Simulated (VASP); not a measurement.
# MgO2 (Pa-3) in VASP: notebook, part 3 of 3

VASP 6.6.1. Earlier steps stand in the parts before.

## (6) Relaxation of cell and atoms, RPBE+D3(BJ)

The input, INCAR:

```
SYSTEM = MgO2
  PREC = Accurate
  ENCUT = 600
  EDIFF = 1E-7
  ISMEAR = -1
  SIGMA = 0.05
  LREAL = .FALSE.
  LASPH = .TRUE.
  NELM = 80
  ALGO = Fast
  ISIF = 3
  LWAVE = .FALSE.
  LCHARG = .FALSE.
  GGA = RP
  IVDW = 12
  IBRION = 2
  NSW = 60
  EDIFFG = -0.01
```

The input, KPOINTS:

```
regular mesh
0
G
  6 6 6
  0 0 0
```

The input, POSCAR:

```
MgO2
1.0
    4.8286124700      0.0000000000      0.0000000000
    0.0000000000      4.8286124700      0.0000000000
    0.0000000000      0.0000000000      4.8286124700
Mg O
4 8
Direct
    0.0000000000      0.0000000000      0.0000000000
    0.5000000000      0.0000000000      0.5000000000
    0.5000000000      0.5000000000      0.0000000000
    0.0000000000      0.5000000000      0.5000000000
    0.5894244400      0.9105755600      0.0894244400
    0.9105755600      0.0894244400      0.5894244400
    0.0894244400      0.5894244400      0.9105755600
    0.4105755600      0.4105755600      0.4105755600
    0.5894244400      0.5894244400      0.5894244400
    0.9105755600      0.4105755600      0.0894244400
    0.0894244400      0.9105755600      0.4105755600
    0.4105755600      0.0894244400      0.9105755600
```

Potentials or basis: VASP PAW PBE potentials, release 64 (Mg, O).

Run with:

```bash
$ cat potpaw_PBE.64/Mg/POTCAR potpaw_PBE.64/O/POTCAR > POTCAR
$ mpirun -np 1 vasp_std > vasp.out
```

OUTCAR:

```text
SYSTEM = MgO2
   PREC = Accurate
   ENCUT = 600
   EDIFF = 1E-7
   ISMEAR = -1
   LREAL = .FALSE.
   LASPH = .TRUE.
   NELM = 80
   ISIF = 3
   GGA = RP
   IVDW = 12
   IBRION = 2
   NSW = 60
   EDIFFG = -0.01
 IVDW          = 12

 ion  position               nearest neighbor table
   1  0.000  0.000  0.000-   5 2.07   6 2.07   7 2.07  10 2.07  11 2.07  12 2.07   2 3.41   3 3.41
                             4 3.41   2 3.41   4 3.41   3 3.41   4 3.41   4 3.41   2 3.41   3 3.41
   2  0.500  0.000  0.500-   5 2.07   6 2.07   8 2.07   9 2.07  11 2.07  12 2.07   1 3.41   3 3.41
                             4 3.41   1 3.41   3 3.41   3 3.41   4 3.41   3 3.41   1 3.41   4 3.41
   3  0.500  0.500  0.000-   5 2.07   7 2.07   8 2.07   9 2.07  10 2.07  12 2.07   1 3.41   2 3.41
                             4 3.41   2 3.41   4 3.41   1 3.41   2 3.41   2 3.41   1 3.41   4 3.41
   4  0.000  0.500  0.500-   6 2.07   7 2.07   8 2.07   9 2.07  10 2.07  11 2.07   1 3.41   2 3.41
                             3 3.41   1 3.41   3 3.41   1 3.41   2 3.41   1 3.41   2 3.41   3 3.41
   5  0.589  0.911  0.089-  12 1.50   2 2.07   3 2.07   1 2.07
   6  0.911  0.089  0.589-  11 1.50   2 2.07   4 2.07   1 2.07
   7  0.089  0.589  0.911-  10 1.50   3 2.07   4 2.07   1 2.07
   8  0.411  0.411  0.411-   9 1.50   3 2.07   4 2.07   2 2.07
   9  0.589  0.589  0.589-   8 1.50   3 2.07   4 2.07   2 2.07
  10  0.911  0.411  0.089-   7 1.50   3 2.07   4 2.07   1 2.07
  11  0.089  0.911  0.411-   6 1.50   2 2.07   4 2.07   1 2.07
  12  0.411  0.089  0.911-   5 1.50   2 2.07   3 2.07   1 2.07

  LATTYP: Found a simple cubic cell.
 ALAT       =     4.8286124700

  Lattice vectors:

 A1 = (   4.8286124700,   0.0000000000,   0.0000000000)
 A2 = (   0.0000000000,   4.8286124700,   0.0000000000)
 A3 = (   0.0000000000,   0.0000000000,   4.8286124700)

Analysis of symmetry for initial positions (statically):
[... 183 lines left out ...]
 NGX is ok and might be reduce to    40
   NGX = 19   NGY = 19   NGZ = 19

--------------------------------------- Ionic step        1  -------------------------------------------

 number of electron      55.9999988 magnetization

 Free energy of the ion-electron system (eV)
  ---------------------------------------------------
  ext. energy  EPLUGINS =         0.00000000
  ---------------------------------------------------
  free energy    TOTEN  =       -62.15578973 eV

  energy without entropy =      -62.15578973  energy(sigma->0) =      -62.15578973

------------------------ aborting loop because EDIFF is reached ----------------------------------------

 Edisp (eV)   -8.79760

 E8    (eV) :    -4.8101
[... 191 lines left out ...]
--------------------------------------- Ionic step        5  -------------------------------------------

 number of electron      56.0000009 magnetization

 Free energy of the ion-electron system (eV)
  ---------------------------------------------------
  ext. energy  EPLUGINS =         0.00000000
  ---------------------------------------------------
  free energy    TOTEN  =       -61.68846605 eV

  energy without entropy =      -61.68846605  energy(sigma->0) =      -61.68846605

 E-fermi :   4.5962     XC(G=0): -10.7549

 val. band max:        3.4629137962   @ k =   0.0000   0.0000   0.0000
 cond. band min:       7.6505830108   @ k =   0.3333   0.1667   0.1667
 fundamental gap:      4.1876692146
 Fermi energy:         4.5961549236

 k-point     1 :       0.0000    0.0000    0.0000
  band No.  band energies     occupation
      1     -17.9589      2.00000
      2     -17.0690      2.00000
      3     -17.0690      2.00000
      4     -17.0690      2.00000
      5     -11.4476      2.00000
      6     -11.4476      2.00000
[... 944 lines left out ...]
  FREE ENERGIE OF THE ION-ELECTRON SYSTEM (eV)
  ---------------------------------------------------
  free  energy   TOTEN  =       -71.0753129513 eV

  energy  without entropy=      -71.0753129512  energy(sigma->0) =      -71.07531295

 reached required accuracy - stopping structural energy minimisation
```

OSZICAR:

```text
N       E                     dE             d eps       ncg     rms          rms(c)
DAV:   1     0.380799360374E+03    0.38080E+03   -0.33104E+04  1720   0.169E+03
DAV:   2    -0.433739402586E+02   -0.42417E+03   -0.41619E+03  2180   0.337E+02
DAV:   3    -0.668674680315E+02   -0.23494E+02   -0.23359E+02  1988   0.878E+01
[... 59 lines left out ...]
RMM:   5    -0.616884769065E+02   -0.11278E-04   -0.13486E-04  1680   0.728E-02    0.207E-02
RMM:   6    -0.616884684583E+02    0.84481E-05   -0.15003E-05  1680   0.227E-02    0.110E-02
RMM:   7    -0.616884720345E+02   -0.35762E-05   -0.88481E-05  1680   0.489E-02    0.159E-02
RMM:   8    -0.616884660157E+02    0.60188E-05   -0.18275E-05  1680   0.230E-02    0.409E-03
RMM:   9    -0.616884660155E+02    0.17008E-09   -0.23005E-06  1673   0.875E-03    0.154E-03
RMM:  10    -0.616884660513E+02   -0.35747E-07   -0.41630E-07  1427   0.325E-03
   5 F= -.71075313E+02 E0= -.71075313E+02  d E =-.347273E-02
```

CONTCAR:

```text
MgO2
   1.00000000000000
     4.7493636170837057   -0.0000000000000000    0.0000000000000000
     0.0000000000000000    4.7493636170837057   -0.0000000000000000
    -0.0000000000000000    0.0000000000000000    4.7493636170837057
  Mg              O
     4     8
Direct
     0.0000000000000000    0.0000000000000000    0.0000000000000000
     0.5000000000000000    0.0000000000000000    0.5000000000000000
     0.5000000000000000    0.5000000000000000    0.0000000000000000
     0.0000000000000000    0.5000000000000000    0.5000000000000000
     0.5904888338944717    0.9095111661055283    0.0904888338944717
     0.9095111661055283    0.0904888338944717    0.5904888338944717
     0.0904888338944717    0.5904888338944717    0.9095111661055283
     0.4095111661055283    0.4095111661055283    0.4095111661055283
     0.5904888338944717    0.5904888338944717    0.5904888338944717
     0.9095111661055283    0.4095111661055283    0.0904888338944717
     0.0904888338944717    0.9095111661055283    0.4095111661055283
     0.4095111661055283    0.0904888338944717    0.9095111661055283

  0.00000000E+00  0.00000000E+00  0.00000000E+00
  0.00000000E+00  0.00000000E+00  0.00000000E+00
  0.00000000E+00  0.00000000E+00  0.00000000E+00
  0.00000000E+00  0.00000000E+00  0.00000000E+00
  0.00000000E+00  0.00000000E+00  0.00000000E+00
  0.00000000E+00  0.00000000E+00  0.00000000E+00
  0.00000000E+00  0.00000000E+00  0.00000000E+00
  0.00000000E+00  0.00000000E+00  0.00000000E+00
  0.00000000E+00  0.00000000E+00  0.00000000E+00
  0.00000000E+00  0.00000000E+00  0.00000000E+00
  0.00000000E+00  0.00000000E+00  0.00000000E+00
  0.00000000E+00  0.00000000E+00  0.00000000E+00
```

Wall time 6.7 min (1 thread of Intel Xeon Platinum 8375C at 2.90GHz (Ice Lake), shared host); peak memory 0.32 GiB.

Results:

| Property | Result |
| --- | --- |
| Free energy | -71.0753 eV |
| Relaxed volume | 8.93 Å³/atom |
| Relaxed cell | a = 4.749 Å, b = 4.749 Å, c = 4.749 Å, α = 90.00°, β = 90.00°, γ = 90.00° |
| Space group after relaxing (to 0.05 Å) | Pa-3 (No. 205) |
| Energy gained by relaxing | 10.2 meV/atom |
| Ionic steps | 5 |
| Pressure after relaxing | 0.0 GPa |
| Band gap on the k mesh | 4.19 eV, indirect (least direct gap 4.33 eV) |
| Dispersion energy per atom | -0.782 eV |

The path:
```csv
step,energy change (eV),largest force (eV/Å),pressure (GPa),volume (Å³)
1,0.0000,0.1116,-6.65,112.58
2,-0.1151,0.2267,1.51,106.36
3,-0.1184,0.2111,0.26,107.20
4,-0.1150,0.2884,-0.23,107.02
5,-0.1219,0.0000,0.03,107.13
```

Final structure:
```
CELL_PARAMETERS angstrom
4.74936 0.00000 0.00000
0.00000 4.74936 0.00000
0.00000 0.00000 4.74936
ATOMIC_POSITIONS crystal
Mg 0.00000 0.00000 0.00000
Mg 0.50000 0.00000 0.50000
Mg 0.50000 0.50000 0.00000
Mg 0.00000 0.50000 0.50000
O 0.59049 0.90951 0.09049
O 0.90951 0.09049 0.59049
O 0.09049 0.59049 0.90951
O 0.40951 0.40951 0.40951
O 0.59049 0.59049 0.59049
O 0.90951 0.40951 0.09049
O 0.09049 0.90951 0.40951
O 0.40951 0.09049 0.90951
```

Caveat: the PAW data sets were made with another functional, which shifts forces and pressure a little. A k mesh can miss the band edges.

## (7) Overview

| task | level | cell | cutoff (eV) | smearing | gap on the mesh (eV) | pressure (GPa) | relaxed volume (Å³/atom) |
| --- | --- | --- | --- | --- | --- | --- | --- |
| single point | PBE | as given | 520 | gaussian 0.014 eV | 3.95 | 5.3 | - |
| relaxation of cell and atoms | PBEsol+D4 | relaxed | 600 | fermi-dirac 0.05 eV | 3.93 | 0.0 | 9.31 |
| relaxation of cell and atoms | PBEsol+rVV10 | relaxed | 600 | fermi-dirac 0.05 eV | 3.90 | 0.1 | 9.37 |
| relaxation of cell and atoms | RPBE+D3 | relaxed | 600 | fermi-dirac 0.05 eV | 3.82 | 0.0 | 9.82 |
| relaxation of cell and atoms | RPBE+D3(BJ) | relaxed | 600 | fermi-dirac 0.05 eV | 4.19 | 0.0 | 8.93 |

Alike in all rows: potentials or basis VASP PAW PBE potentials, release 64 (Mg, O); no spin polarisation; k mesh 6 × 6 × 6.

Caveats: the PAW data sets were made with another functional, which shifts forces and pressure a little (some runs).

Absolute energies hang on the potentials; compare differences alone.
